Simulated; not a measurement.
Set up this calculation, as the native input.

| Quantity | Value |
| --- | --- |
| Task | relaxation of cell and atoms |
| Functional | HSE06 |
| Potentials or basis | built-in PAW |
| Cutoff | 420 eV (not typed: the program's choice for these potentials) |
| k mesh | 4 × 4 × 4 |
| Occupations | fermi-dirac, width 0.05 eV |
| Spin | no spin polarisation |

The system is SnS.

```
Sn S
1.0
     0.00000    3.26514    3.26514
     3.26514    0.00000    3.26514
     3.26514    3.26514    0.00000
Sn S
1 1
Direct
  0.00000 0.00000 0.00000
  0.25000 0.25000 0.25000
```

Measurements of this composition are mostly on another form, of space group No. 62.

One way to write it, as run:

input

```
crystal:
  lattice:
    - [0.0, 3.265142, 3.265142]
    - [3.265142, 0.0, 3.265142]
    - [3.265142, 3.265142, 0.0]
  atoms:
    - { symbol: Sn, position: [0.0, 0.0, 0.0] }
    - { symbol: S, position: [0.25, 0.25, 0.25] }
hamiltonian:
  xc: hse06
  pseudopotentials: { kind: paw }
kpoints:
  mp_grid: { grid: [4, 4, 4] }
scf:
  occupations: { method: fermi_dirac, width: 0.05 }
output:
  forces: true
  stress: true
  eigenvalues: true
relax:
  f_tol: 0.01
  max_steps: 40
  cell: { stress_tol: 0.05 }
```

It gave:

* Relaxed volume: 34.14 Å³/atom
* Relaxed cell: a = 4.588 Å, b = 4.588 Å, c = 4.588 Å, α = 60.00°, β = 60.00°, γ = 60.00°
* Space group after relaxing (to 0.05 Å): F-43m (No. 216)
* Energy gained by relaxing: 1.5 meV/atom
* Ionic steps: 4
* Pressure after relaxing: 0.0 GPa
* Band gap on the k mesh: 0.48 eV, indirect (least direct gap 1.14 eV)

Caveat: the plane-wave basis is chosen anew once the cell has moved, so the energies of steps on either side of that aren't comparable; spin-orbit coupling is left out, which moves the levels of the heavy elements; the PAW data sets come from PBE, with cores solved anew for the run's functional, which leaves a small shift of forces and pressure.

Run time: 42 s on 1 × NVIDIA H100 80GB HBM3 with 2 threads of AMD EPYC 7R13 Processor (Zen 3), with other jobs on the host, peak memory 1.6 GiB.
